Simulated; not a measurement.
# MgCl2: ab initio molecular dynamics, part 2 of 2

This session takes MgCl2 and sets out to run short molecular dynamics at set temperatures.

DFT PBE+D3(BJ), scalar-relativistic, plane waves, PAW.

### Step 7. The last frame on a finer mesh

The COD entry's cell or inner coordinates are ideal or old and differ from later refinements, so a difference from it is no clean test against experiment.

Input file input.yaml:

```yaml
crystal:
  lattice:
    - [0.0, 4.2863413274, 6.0522583169]
    - [7.4241609576, 0.0, 0.0]
    - [-1.8560402394, 5.3579266592, -6.0522583169]
  atoms:
    - { symbol: Mg, position: [0.0092956677, 0.9781965715, 0.0210199264] }
    - { symbol: Mg, position: [0.9851757251, 0.5228681596, 0.9978417038] }
    - { symbol: Mg, position: [0.3757726314, 0.3302304243, 0.2927467359] }
    - { symbol: Mg, position: [0.7543189178, 0.2138529287, 0.7150205878] }
    - { symbol: Mg, position: [0.3698687899, 0.8823063637, 0.3982473242] }
    - { symbol: Mg, position: [0.6418979841, 0.7340548871, 0.6628968955] }
    - { symbol: Cl, position: [0.4420260607, 0.9601248992, 0.7191266776] }
    - { symbol: Cl, position: [0.4228922945, 0.4359729743, 0.6468195831] }
    - { symbol: Cl, position: [0.8380909495, 0.2215472481, 0.9719190433] }
    - { symbol: Cl, position: [0.1157760834, 0.0427749609, 0.3554161684] }
    - { symbol: Cl, position: [0.7702938803, 0.7562193462, 0.9960990134] }
    - { symbol: Cl, position: [0.0679245793, 0.5510741618, 0.3059465695] }
    - { symbol: Cl, position: [0.2009746935, 0.7355905834, 0.999105575] }
    - { symbol: Cl, position: [0.3049118865, 0.285567183, 0.0288400362] }
    - { symbol: Cl, position: [0.5313521313, 0.0678044429, 0.2770964422] }
    - { symbol: Cl, position: [0.9472563704, 0.8977984687, 0.661395431] }
    - { symbol: Cl, position: [0.5985266513, 0.640198566, 0.3406159379] }
    - { symbol: Cl, position: [0.9151040304, 0.4411015065, 0.6744429183] }
basis:
  ecutwfc: 420
kpoints:
  mp_grid: { grid: [4, 4, 4] }
hamiltonian:
  xc: pbe
  dispersion: d3bj
scf:
  occupations: { method: fermi_dirac, width: 0.2241 }
output:
  forces: true
  stress: true
  eigenvalues: true
  populations: true
```

On the command line:

```
$ dft run input.yaml --threads 4 --pin off --max-ram 5120MiB --backend cpu --events-out ev --progress --plain --runs-dir out
```

The log of the run:

```text
Warning: RAYON_NUM_THREADS=4 ignored (pool sized by the plan → 4); use --threads N
band count auto-derived: 96 (N_el = 144.0; filled up to band 72; 90 by the electrons, moments and atoms)
Engine: dft, x86_64-unknown-linux-gnu
Pseudopotentials: kind: paw
Pseudopotential: Mg, paw, valence charge 10, recommended cutoff 420 eV (normal), Mg.paw
Pseudopotential: Cl, paw, valence charge 7, recommended cutoff 420 eV (normal), Cl.paw
Functional definition: PBE
  parameter kappa = 0.804
  parameter beta = 0.06672455060314922
  exchange = pbe_x(kappa = kappa, mu = beta*pi^2/3)
  correlation = pbe_c(beta = beta)
Crystal: 18 atoms, lattice volume = 433.345 Å³
Basis set: ecut = 420 eV, 8505 PW (Γ), exchange–correlation on 100×100×120 points (8 copies of the dense FFT grid, shifted against one another)
Bands: 96, of which v1, the nominal top of the filled ones, is band 72 counted from 1 (71 counted from 0)
Symmetry: 1 space group operations
Space group: P1 (ITA 1), of the structure as read, at distance tolerance 7.6e-5 Å
k-points: 36 of 64 (time reversal used)
Non-local potential: Mg, projectors of the file, l = 0: 3, l = 1: 2, l = 2: 1
Non-local potential: Cl, projectors of the file, l = 0: 2, l = 1: 2, l = 2: 2
PAW form: soft (Blöchl's): semilocal exchange-correlation on the pseudo side does not see the compensation charge
PAW one-centre angular grid: Mg, 110 points (default); XC on 64 Gauss nodes
PAW one-centre angular grid: Cl, 110 points (default); XC on 64 Gauss nodes
Initial density: superposition of atomic densities (neutral atoms: chi_scale 0, normalization atom), corrected by the library's trained network
Initial wavefunctions: pseudopotential atomic-orbital guess
Functional: x = pbe(κ = 0.804, μ = 0.2195149727645171), c = pbe(β = 0.06672455060314922)
SCF iter   1: F=—  HF=-24529.110734 eV  |F-HF|=—  |Δ(HF+E_count)|=         —  Δρ=1.03e-3  dr2=8.73e-3  ethr=1.77e-3  ⟨swp⟩=9.5  Hψ=16787  notcnv=0
preconditioner: auto → Resta (q_TF=auto, 2.271 Å⁻¹)  ε∞=3.0  [insulator: Δε(μ)=4.152 eV  Ē_g=12.467 eV  σ=0.224 eV  W_gap=1.00  n_scr=82 (ndim 8)  ℏωp=17.5 eV  f_vac=0.095  D(μ)=0.00/eV (n_scr^D=0)  ε∞_Penn≈3.0]
SCF iter   2: F=—  HF=-24529.107468 eV  |F-HF|=—  |Δ(HF+E_count)|=   3.27e-3  Δρ=5.20e-4  dr2=1.37e-3  ethr=6.06e-6  ⟨swp⟩=2.1  Hψ=5950  notcnv=0
SCF iter   3: F=—  HF=-24529.107110 eV  |F-HF|=—  |Δ(HF+E_count)|=   3.58e-4  Δρ=2.57e-4  dr2=3.45e-4  ethr=9.51e-7  ⟨swp⟩=2.9  Hψ=5342  notcnv=0
SCF iter   4: F=—  HF=-24529.107216 eV  |F-HF|=—  |Δ(HF+E_count)|=   1.06e-4  Δρ=4.66e-5  dr2=1.90e-5  ethr=2.40e-7  ⟨swp⟩=2.0  Hψ=4689  notcnv=0
SCF iter   5: F=—  HF=-24529.106891 eV  |F-HF|=—  |Δ(HF+E_count)|=   3.25e-4  Δρ=1.44e-5  dr2=1.51e-6  ethr=1.32e-8  ⟨swp⟩=2.0  Hψ=5517  notcnv=0
SCF iter   6: F=-24529.106892 eV  HF=-24529.106892 eV  |F-HF|=2.86e-8  |Δ(HF+E_count)|=   6.57e-7  Δρ=3.90e-6  dr2=8.51e-8  ethr=6.94e-11  ⟨swp⟩=11.6  Hψ=17912  notcnv=0
SCF 1 converged in 6 iterations: F = -24529.106892 eV  dr2 = 8.51e-8
SCF converged after 6 iterations
Free energy (F): -24529.106892 eV
Harris-Foulkes:  -24529.106892 eV  (|F-HF|=2.86e-8)
Internal energy: -24529.106440 eV  (E = F + TS)
E sigma→0 (E₀):  -24529.106666 eV
Entropy (-TS):   -0.000452 eV (-0.025 meV/atom)
Fermi energy:    4.330971 eV
--- Per-component energies (eV) ---
  E_band       = -2546.240653
  E_kinetic    = 2403.392588
  E_local      = -14968.976886  (includes V_loc(G=0)·N_el)
  E_nonlocal   = 913.956356
  E_hartree    = 5467.346788
  E_xc         = -1466.606188
  E_vxc        = -1697.965494  (∫ρ·V_xc dr)
  E_paw        = -9666.705811  (= ΣΔE_a)
  E_vpaw       = -131.337070  (= ΣTr[D̂ρ^β])
  E_aug_tail   = 0.001064  (compensation charges beyond the density's cutoff)
  E_ewald      = -7207.772697
  E_disp       = -3.741655  (pairwise vdW)
  E_smearing   = -0.000452  (= −TS)
  E_closure    = 0.000000  (closes the sum)
  Σ components = -24529.106892   (vs F -24529.106892, Δ=0.00e0)
--- Forces (eV/Å), atoms counted from 1 ---
  atom   1  Mg    -0.49625634     0.85078256     0.65670272
  atom   2  Mg    -0.48074268     0.88670447     0.07090723
  atom   3  Mg     1.05968654     2.16955353    -2.63669292
  atom   4  Mg    -0.69079121    -3.80554910     1.21108290
  atom   5  Mg    -0.85783808    -0.41633349     0.28834842
  atom   6  Mg    -1.66124736     0.76099673     0.78048571
  atom   7  Cl     0.51545103    -0.47306854     0.68059601
  atom   8  Cl     0.08234475     0.28711527     1.14001422
  atom   9  Cl     0.17269295     2.05272455    -2.79251018
  atom  10  Cl     1.05008140    -1.13637048    -0.36098142
  atom  11  Cl     0.16121028    -0.99118572    -0.76004787
  atom  12  Cl    -0.12966040     0.43836344     0.54823177
  atom  13  Cl     0.55262932     1.05722794     1.38892695
  atom  14  Cl     0.24980547    -2.95859650     1.22979519
  atom  15  Cl    -0.55618604     1.38529316     0.63263427
  atom  16  Cl     0.60422573    -0.29796357    -1.32887740
  atom  17  Cl    -0.20025700     0.06531072    -1.13864247
  atom  18  Cl     0.62491489     0.12504104     0.39016817
  max |Σ_I F_I| component: 1.41e-4 eV/Å
--- Stress (GPa, compression-positive) ---
        2.372360      -1.020245      -0.028298
       -1.020245       3.151294      -0.406154
       -0.028298      -0.406154       0.244954
  P = ⅓ Tr σ = 1.9229 GPa (19.229 kbar)
--- Band table (eV; the first three rows and the last of 36) ---
  k-point 0: bands = ["-72.8460", "-72.5196", "-72.4493", "-72.2975", "-71.9424", "-71.8640", "-39.6556", "-39.5892", "-39.5684", "-39.3018", "-39.2704", "-39.2509", "-39.2174", "-39.2034", "-39.1944", "-39.0802", "-39.0572", "-39.0216", "-38.7148", "-38.7126", "-38.6684", "-38.6507", "-38.6123", "-38.6011", "-13.4624", "-12.1832", "-11.9872", "-11.7590", "-11.7160", "-11.4703", "-11.3235", "-11.2023", "-11.0248", "-11.0078", "-10.6873", "-10.4043", "-2.9181", "-2.2989", "-1.8789", "-1.6233", "-1.5281", "-1.3386", "-1.1418", "-0.9970", "-0.9735", "-0.7414", "-0.6053", "-0.5464", "-0.4173", "-0.1657", "-0.0995", "-0.0165", "0.0192", "0.2380", "0.3682", "0.5315", "0.6280", "0.6482", "0.6910", "0.7768", "0.8930", "0.9757", "1.0397", "1.1256", "1.2701", "1.3068", "1.3734", "1.4758", "1.5842", "1.6762", "1.8625", "1.9288", "6.0790", "7.2217", "7.6931", "7.8735", "8.1719", "8.3548", "8.3943", "8.6816", "8.8414", "9.2376", "9.3367", "9.5871", "9.7380", "9.8537", "10.1199", "10.5234", "10.5965", "10.7511", "10.9313", "11.2210", "11.2461", "11.4079", "11.5848", "11.7312"]
  k-point 1: bands = ["-72.8460", "-72.5196", "-72.4493", "-72.2975", "-71.9424", "-71.8640", "-39.6556", "-39.5892", "-39.5684", "-39.3018", "-39.2704", "-39.2509", "-39.2174", "-39.2034", "-39.1944", "-39.0802", "-39.0572", "-39.0216", "-38.7148", "-38.7126", "-38.6684", "-38.6507", "-38.6123", "-38.6011", "-13.4617", "-12.1628", "-12.0046", "-11.7876", "-11.7009", "-11.4679", "-11.3206", "-11.2065", "-11.0266", "-10.9984", "-10.6888", "-10.4011", "-2.9047", "-2.3358", "-1.8592", "-1.6656", "-1.5115", "-1.3594", "-1.1749", "-1.0106", "-0.8964", "-0.7076", "-0.6107", "-0.5174", "-0.4044", "-0.1655", "-0.1007", "-0.0140", "0.0733", "0.2286", "0.3513", "0.4995", "0.6137", "0.6647", "0.7312", "0.8090", "0.8947", "0.9938", "1.0576", "1.1189", "1.2336", "1.3027", "1.3422", "1.4446", "1.5443", "1.6082", "1.8525", "1.9096", "6.3133", "7.2263", "7.5865", "7.8527", "8.1489", "8.3359", "8.5008", "8.6493", "8.9655", "9.1794", "9.2878", "9.4997", "9.8460", "10.0310", "10.2821", "10.3481", "10.5963", "10.7837", "10.8451", "11.1848", "11.2375", "11.3700", "11.4129", "11.5944"]
  k-point 2: bands = ["-72.8460", "-72.5196", "-72.4493", "-72.2975", "-71.9424", "-71.8640", "-39.6556", "-39.5892", "-39.5684", "-39.3018", "-39.2704", "-39.2509", "-39.2174", "-39.2034", "-39.1944", "-39.0802", "-39.0572", "-39.0216", "-38.7148", "-38.7126", "-38.6684", "-38.6507", "-38.6123", "-38.6011", "-13.4611", "-12.1337", "-12.0318", "-11.8072", "-11.6932", "-11.4657", "-11.3174", "-11.2109", "-11.0267", "-10.9908", "-10.6903", "-10.3980", "-2.8912", "-2.3701", "-1.8507", "-1.6761", "-1.5224", "-1.3460", "-1.1788", "-1.0494", "-0.9005", "-0.6609", "-0.6018", "-0.5160", "-0.3706", "-0.2318", "-0.0081", "0.0689", "0.1304", "0.2242", "0.3059", "0.5207", "0.5283", "0.6431", "0.7423", "0.8829", "0.9495", "0.9936", "1.0570", "1.1058", "1.1775", "1.2395", "1.2867", "1.4025", "1.5184", "1.6091", "1.8520", "1.8909", "6.5639", "7.2529", "7.5174", "7.7390", "8.1371", "8.2781", "8.6113", "8.9069", "8.9685", "9.0944", "9.2273", "9.4675", "9.9904", "10.0171", "10.1983", "10.3431", "10.5256", "10.6301", "10.9738", "11.0921", "11.2140", "11.3263", "11.4045", "11.4550"]
  k-point 35: bands = ["-72.8460", "-72.5196", "-72.4493", "-72.2975", "-71.9424", "-71.8640", "-39.6556", "-39.5892", "-39.5684", "-39.3018", "-39.2704", "-39.2509", "-39.2174", "-39.2034", "-39.1943", "-39.0802", "-39.0572", "-39.0216", "-38.7148", "-38.7126", "-38.6684", "-38.6507", "-38.6123", "-38.6011", "-13.4497", "-12.1373", "-12.0117", "-11.7402", "-11.7080", "-11.5300", "-11.3466", "-11.2183", "-11.0367", "-10.9760", "-10.7050", "-10.4056", "-2.7232", "-2.1877", "-1.6708", "-1.4709", "-1.3256", "-1.1924", "-1.0743", "-0.9123", "-0.7469", "-0.6466", "-0.5672", "-0.5230", "-0.4187", "-0.3675", "-0.1496", "-0.1240", "-0.0806", "0.1309", "0.2699", "0.3288", "0.3568", "0.4516", "0.5588", "0.7468", "0.7964", "0.8419", "0.9333", "1.0070", "1.1633", "1.2016", "1.3299", "1.3570", "1.4316", "1.4851", "1.7428", "1.8242", "6.9729", "7.7417", "7.9725", "8.3202", "8.5436", "8.7380", "9.0652", "9.1284", "9.3063", "9.4419", "9.6006", "9.7719", "10.0457", "10.1987", "10.3081", "10.3907", "10.6077", "10.8022", "10.9735", "11.0708", "11.2889", "11.3056", "11.3761", "11.5426"]
--- Löwdin populations: 18 sites ---
  site symbol       q [e]
     0     Mg      8.4879
     1     Mg      8.4937
     2     Mg      8.4928
     3     Mg      8.4918
     4     Mg      8.5039
     5     Mg      8.5262
     6     Cl      7.6174
     7     Cl      7.6735
     8     Cl      7.6595
     9     Cl      7.6758
    10     Cl      7.6643
    11     Cl      7.6977
    12     Cl      7.6797
    13     Cl      7.7080
    14     Cl      7.6825
    15     Cl      7.6514
    16     Cl      7.6329
    17     Cl      7.6462
  spilling = 0.007047 (of n_electrons = 144.000000)
```

Wall time 30 s (4 threads of an x86-64 CPU, shared host).

The SCF converged, but the job hit its time limit in the analysis after it, so its record is incomplete and it isn't used below.

### Step 8. Results

The summary covers parts 1 to 2.

| quantity | value |
| --- | --- |
| mean temperature, second half (2600 K run) | 2288 K, spread 409 K |
| mean pressure, second half (2600 K run) | 2.1 GPa |
| mean potential energy above the perfect cell (2600 K run) | 246 meV/atom |
| mean square move, first to last frame (2600 K run) | Cl 0.17, Mg 0.21 Å² |

**Reading.** Over the second half of the 2600 K run the temperature averages 2288 K, with a standard deviation of 409 K. Among the stored frames no atom gets farther than 0.7 Å from its first place (drift of the whole removed), against a shortest distance of 2.62 Å, so within this short run the atoms stay near their sites. The trajectories are far too short for converged averages.
